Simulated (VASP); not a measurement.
# A VASP 6.6.1 single-point calculation on RbCl

INCAR

```
IBRION = -1
LASPH = .TRUE.
ENCUT = 520
NSW = 0
NELM = 120
GGA = PE
ISMEAR = -1
EDIFF = 1E-7
LWAVE = .FALSE.
LREAL = .TRUE.
NBANDS = 15
LCHARG = .FALSE.
SIGMA = 0.02
ISIF = 2
PREC = Accurate
```

KPOINTS

```
KPOINTS created by Atomic Simulation Environment
0
Gamma
6 6 6
0 0 0
```

POSCAR

```
Rb Cl
 1.0000000000000000
    -0.0000000000000000    3.3057264435456175    3.3057264435456175
     3.3057264435456175    0.0000000000000000    3.3057264435456175
     3.3057264435456175    3.3057264435456175    0.0000000000000000
 Rb  Cl
   1   1
Cartesian
 -0.0000000000000000 -0.0000000000000000 -0.0000000000000000
  3.3057264435456175  3.3057264435456175  3.3057264435456175
```

The recommended PBE PAW datasets give the neutral cell 16 valence electrons.

Command

```
mpirun -np 1 vasp_std
```

OSZICAR

```
N       E                     dE             d eps       ncg     rms          rms(c)
DAV:   1     0.799715552312E+02    0.79972E+02   -0.69020E+03   480   0.929E+02
DAV:   2    -0.121518050959E+01   -0.81187E+02   -0.74039E+02   712   0.167E+02
DAV:   3    -0.690060365119E+01   -0.56854E+01   -0.56498E+01   627   0.445E+01
DAV:   4    -0.704160525785E+01   -0.14100E+00   -0.14096E+00   724   0.716E+00
DAV:   5    -0.704300783417E+01   -0.14026E-02   -0.14025E-02   656   0.711E-01    0.324E+00
DAV:   6    -0.668288877157E+01    0.36012E+00   -0.49909E-01   578   0.345E+00    0.246E+00
DAV:   7    -0.666013360094E+01    0.22755E-01   -0.12236E-01   641   0.184E+00    0.145E+00
DAV:   8    -0.667425520329E+01   -0.14122E-01   -0.17704E-02   580   0.811E-01    0.174E-01
DAV:   9    -0.667534310116E+01   -0.10879E-02   -0.14297E-03   606   0.202E-01    0.102E-01
DAV:  10    -0.667596222114E+01   -0.61912E-03   -0.54313E-04   501   0.147E-01    0.153E-02
DAV:  11    -0.667597826097E+01   -0.16040E-04   -0.25652E-05   634   0.327E-02    0.111E-02
DAV:  12    -0.667598509187E+01   -0.68309E-05   -0.13433E-05   501   0.218E-02    0.338E-03
DAV:  13    -0.667598517716E+01   -0.85290E-07   -0.24637E-07   655   0.335E-03
   1 F= -.66759852E+01 E0= -.66759852E+01  d E =-.143577E-11
```

From OUTCAR

```
k-points           NKPTS =     16   k-points in BZ     NKDIM =     16   number of bands    NBANDS=     15

   NELECT =      16.0000    total number of electrons

   dimension x,y,z NGX =    36 NGY =   36 NGZ =   36
   dimension x,y,z NGXF=    72 NGYF=   72 NGZF=   72

  energy-cutoff  :      520.00
  volume of cell :       72.25
      direct lattice vectors                 reciprocal lattice vectors
     0.000000000  3.305726444  3.305726444    -0.151252685  0.151252685  0.151252685
     3.305726444  0.000000000  3.305726444     0.151252685 -0.151252685  0.151252685
     3.305726444  3.305726444  0.000000000     0.151252685  0.151252685 -0.151252685

 k-points in reciprocal lattice and weights: KPOINTS created by Atomic Simulation Env
   0.00000000  0.00000000  0.00000000       0.005
   0.16666667  0.00000000  0.00000000       0.037
   0.33333333  0.00000000  0.00000000       0.037
   0.50000000  0.00000000  0.00000000       0.019
   0.16666667  0.16666667  0.00000000       0.028
   0.33333333  0.16666667  0.00000000       0.111
   0.50000000  0.16666667  0.00000000       0.111
  -0.33333333  0.16666667  0.00000000       0.111
   ...

 E-fermi :  -1.4575

 k-point     1 :       0.0000    0.0000    0.0000
  band No.  band energies     occupation
      1     -25.8849      2.00000
      2     -13.9154      2.00000
      3      -9.9332      2.00000
      4      -9.9332      2.00000
      5      -9.9332      2.00000
      6      -1.9293      2.00000
      7      -1.9293      2.00000
      8      -1.9293      2.00000
      9       3.0239      0.00000
     10       6.0548      0.00000
     11       6.0548      0.00000
     12       6.0548      0.00000
     13       7.0289      0.00000
     14       7.0289      0.00000
     15      10.1357      0.00000

 k-point     2 :       0.1667    0.0000    0.0000
  band No.  band energies     occupation
      1     -25.8812      2.00000
      2     -13.9300      2.00000
      3      -9.9363      2.00000
      4      -9.9363      2.00000
      5      -9.9273      2.00000
      6      -2.1791      2.00000
      7      -2.0155      2.00000
      8      -2.0155      2.00000
      9       3.6357      0.00000
     10       5.8823      0.00000
     11       6.3947      0.00000
     12       6.3947      0.00000
     13       7.4264      0.00000
     14       7.4264      0.00000
     15      11.1792      0.00000

 k-point     3 :       0.3333    0.0000    0.0000
  band No.  band energies     occupation
      1     -25.8738      2.00000
      2     -13.9590      2.00000
      3      -9.9423      2.00000
      4      -9.9423      2.00000
      5      -9.9158      2.00000
      6      -2.5926      2.00000
      7      -2.1787      2.00000
      8      -2.1787      2.00000
      9       4.9622      0.00000
     10       5.8625      0.00000
     11       7.3307      0.00000
     12       7.3307      0.00000
     13       8.4361      0.00000
     14       8.4361      0.00000
     15      10.8237      0.00000

 ...

  Total        0.5462515      0.5462515      0.5462515      0.0000000      0.0000000      0.0000000
  in kB       12.1135793     12.1135793     12.1135793      0.0000000      0.0000000      0.0000000
  external PRESSURE =      12.1135793 kB  Pullay stress =       0.0000000 kB

 POSITION                                       TOTAL-FORCE (eV/Angst)
 -----------------------------------------------------------------------------------
      0.00000      0.00000      0.00000         0.000000      0.000000     -0.000000
      3.30573      3.30573      3.30573        -0.000000     -0.000000      0.000000
 -----------------------------------------------------------------------------------
    total drift:                                0.000000      0.000000      0.000000

  FREE ENERGIE OF THE ION-ELECTRON SYSTEM (eV)
  ---------------------------------------------------
  free  energy   TOTEN  =        -6.6759851772 eV

  energy  without entropy=       -6.6759851772  energy(sigma->0) =       -6.67598518
```

It converged. Results: gap between bands v and c on the k mesh 4.95 eV; least direct gap on the k mesh 4.95 eV; pressure 1.2 GPa. Band v is the last that the valence electrons fill when counted band by band, and c is the next.

These settings aren't sound, so the numbers aren't properties of the crystal.

On sound settings PBE gives a gap of 4.95 eV on its mesh and a pressure of 0.6 GPa for the intended cell.

The run took about 25 s on one core of a shared host (Intel Xeon Platinum 8488C) and held 0.2 GiB at most.
